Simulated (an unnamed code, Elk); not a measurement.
Do two all-electron codes agree on K2S?

```yaml
crystal:
  lattice:
    - [0.00000, 3.69550, 3.69550]
    - [3.69550, 0.00000, 3.69550]
    - [3.69550, 3.69550, 0.00000]
  atoms:
    - { symbol: K, position: [0.25000, 0.25000, 0.25000] }
    - { symbol: K, position: [0.75000, 0.75000, 0.75000] }
    - { symbol: S, position: [0.00000, 0.00000, 0.00000] }
```

Atoms are numbered in the order listed.

The cell is COD entry 1011375, as deposited and not checked against the literature; nothing was relaxed.

All numbers are computed: DFT, PBE, all-electron LAPW, scalar-relativistic (unnamed code); DFT, PBE, all-electron APW+lo, Dirac cores, scalar-relativistic bands (Elk 11.2.3 with local patches).

For LAPW: a Γ-centred 7×7×7 k mesh, Fermi–Dirac smearing of 0.01 eV, basis error target 0.5 meV/atom, no spin polarisation. Elk uses a Γ-centred 7×7×7 k mesh, Fermi–Dirac smearing of 0.0272 eV, R·Kmax = 8 on the mean sphere radius, lmax = 10; local orbitals for empty d or f shells were added to the species files.

Levels are in eV from the valence-band top of each run, named by the unnamed code's filling and matched by band index.

Question: Give the gap or its absence and band levels at some symmetry points as each program finds them.

Answer: Gap: 2.39 eV, indirect from X (0.5, 0, 0.5) to Γ.
```csv
quantity,unnamed code,Elk,difference
band gap (eV),2.395,2.402,+0.007
"third level below zero at X (0.500, 0.000, 0.500)",-0.749,-0.749,0.000
"lowest empty level at X (0.500, 0.000, 0.500)",3.514,3.522,+0.008
"third level below zero at Γ (0.000, 0.000, 0.000)",-0.202,-0.202,0.000
"lowest empty level at Γ (0.000, 0.000, 0.000)",2.395,2.402,+0.007
"third level below zero at K (0.375, 0.375, 0.750)",-0.553,-0.552,+0.001
"highest filled level at K (0.375, 0.375, 0.750)",-0.016,-0.016,0.000
"lowest empty level at K (0.375, 0.375, 0.750)",3.737,3.745,+0.008
```

Question: How closely do the listed levels (all under 8 eV) agree, and where least?

Answer: On average within 4 meV; the largest difference is 8 meV, for the lowest empty level at X (0.500, 0.000, 0.500). Mesh, smearing or basis can differ between the runs, so the differences give a measure of numerical error and don't rank the programs.

Wall times with 3 atoms in the input: unnamed code, 19 s on one thread of Arm Neoverse V2. The hosts were shared with other jobs. The unnamed code was a development build.
